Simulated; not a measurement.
Crystal: Ba.

```
CELL_PARAMETERS angstrom
0.00000 3.23267 3.23267
3.23267 0.00000 3.23267
3.23267 3.23267 0.00000
ATOMIC_POSITIONS crystal
Ba 0.00000 0.00000 0.00000
```

This isn't the form of Ba at room conditions, which is bcc.

* Program: an electronic-structure code
* Task: relaxation of cell and atoms
* Functional: LDA
* Potentials or basis: all-electron LAPW, non-relativistic
* Basis error allowed: 0.001 eV/atom
* k mesh: 7 × 7 × 7
* Occupations: methfessel-paxton, width 0.01 eV
* Spin: collinear spin, random start, moments held on the sites
* Starting moments: [0.2] μB

At the start: volume 67.56 Å³/atom.

Problem. Where does the relaxation end?

Solution. Over 7 steps the energy falls by 129.8 meV/atom and the volume is 49.36 Å³/atom (-26.9 %); space group Fm-3m (No. 225, to 0.05 Å); moment 0.24 μB per cell.

The path:
| step | energy change (eV) | largest force (eV/Å) | volume (Å³) |
| --- | --- | --- | --- |
| 1 | 0.0000 | 0.0000 | 67.56 |
| 2 | -0.0392 | 0.0000 | 63.95 |
| 3 | -0.1140 | 0.0000 | 54.89 |
| 4 | -0.1280 | 0.0000 | 47.76 |
| 5 | -0.1297 | 0.0000 | 49.65 |
| 6 | -0.1298 | 0.0000 | 49.36 |
| 7 | -0.1298 | 0.0000 | 49.36 |

Final structure:
```
CELL_PARAMETERS angstrom
0.00000 2.91157 2.91157
2.91157 0.00000 2.91157
2.91157 2.91157 0.00000
ATOMIC_POSITIONS crystal
Ba 0.00000 0.00000 0.00000
```

Caveat: the volume moved by over 15 %; the SCF stop doesn't bound the stress; each atom's moment is held at its typed value, so this isn't a free magnetic state; relativity is left out, which matters for the heavier elements.

Cost: the LDA cell relaxation behind this needed 49 s of wall time on one thread of Intel Xeon Platinum 8488C (Sapphire Rapids), with a peak memory of 0.32 GiB. Command: `dft run input.yaml --threads 1 --pin off --max-ram 2560MiB --backend cpu --events-out ev --progress --plain --runs-dir out`. The host was shared, and the program was a development build.
